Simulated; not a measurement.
Relaxed sheet of MoSe2, cell area A = 9.330 Å²:

```yaml
crystal:
  lattice:
    - [3.28221, 0.00000, 0.00000]
    - [-1.64111, 2.84248, 0.00000]
    - [0.00000, 0.00000, 32.68319]
  periodic: [true, true, false]
  atoms:
    - { symbol: Se, position: [0.33333, 0.66667, 0.44874] }
    - { symbol: Mo, position: [0.00000, 0.00000, 0.49999] }
    - { symbol: Se, position: [0.33333, 0.66667, 0.55124] }
```

The calculation used DFT PBE+D3(BJ), scalar-relativistic, plane waves, PAW. Settings: cutoff 420 eV, Γ-centred mesh 12×12×1 on the computed 3-atom cell, Gaussian smearing of 0.02 eV; no spin polarisation. No periodic images along c.

Under biaxial strain, atoms relaxed, stress positive in compression; ΔE is the free energy at this smearing, of which the stress is the derivative:

```csv
strain (%),σxx (N/m),σyy (N/m),ΔE (meV/cell),thickness (Å)
-2,3.070,3.070,34.13,3.397
+2,-2.571,-2.571,31.32,3.304
```

Q: Which in-plane elastic constants follow from the stresses?

A: With εxx = εyy = ε the tension along x is (C11 + C12)ε. The central difference gives C11 + C12 = (3.070 − (-2.571))/0.04 = 141.0 N/m and C22 + C12 = 141.0 N/m. The layer modulus for a change of area, (C11 + C22 + 2C12)/4, is 70.5 N/m.

Q: Do the energies agree?

A: The second difference [ΔE(−ε) + ΔE(+ε)]/(A·ε²) = (34.13 + 31.32) meV/(9.330 Å² × 0.0004) × 16.02 N/m per eV/Å² = 281.0 N/m should equal C11 + C22 + 2C12 = 282.1 N/m; they differ by 0.4 %, so the two routes agree. The stress in compression and in tension differ in size because of the third-order constants.

Q: The unstrained thickness between the outer atoms is 3.350 Å. How does it respond?

A: d ln t/dε = (3.304 − 3.397)/(3.350 × 0.04) = -0.69: the sheet thins as it is stretched, as its bonds turn towards the plane.

Q: The gap on the k mesh is 1.482 eV at −2 %, 1.555 eV unstrained and 1.359 eV at +2 %. What is its slope?

A: On the stretched side -98 meV a percent, on the compressed side 36 meV a percent. The slopes differ in sign or size, which suggests that different band extrema set the gap on the two sides.

The reference crystal is a form of MoSe2, which isn't its usual structure.

The sheet resists biaxial strain through its covalent Mo–Se bonds, but much of the deformation goes into bond angles. Because the selenium planes move inward on stretching, the bonds lengthen proportionally less than the lattice, which makes the layer softer than it would be at fixed thickness.

The gap is smaller at both strains than in the unstrained sheet. In a trigonal-prismatic layer such as this, the band edges at K are mainly Mo d states, and stretching weakens the overlap that separates them, so the fall to 1.359 eV probably follows the direct gap at K. Under compression, the conduction valley between Γ and K, which has more Se p character, probably drops below the one at K and makes the gap indirect. Spin-orbit coupling would split the valence edge at K strongly and narrow a gap that starts there.

Equal strain along both axes fixes only the sum of C11 and C12, so neither Young's modulus nor the in-plane Poisson ratio follows.

Wall-clock times with 3 atoms in the input, where recorded: PBE+D3(BJ) relaxation (5 runs), 11 to 17 s each on 2 threads; PBE+D3(BJ) cell relaxation (2 runs), 6.3 to 42 s each on 1 to 4 threads. They ran on AMD EPYC 9R45 (Zen 5) or Arm Neoverse V2. Launch command of the longest: `dft run input.yaml --threads 1 --pin off --max-ram 2560MiB --backend cpu --events-out ev --progress --plain --runs-dir out`. The times give a sense of scale, and aren't a controlled comparison. The hosts were shared, and the program was a development build.
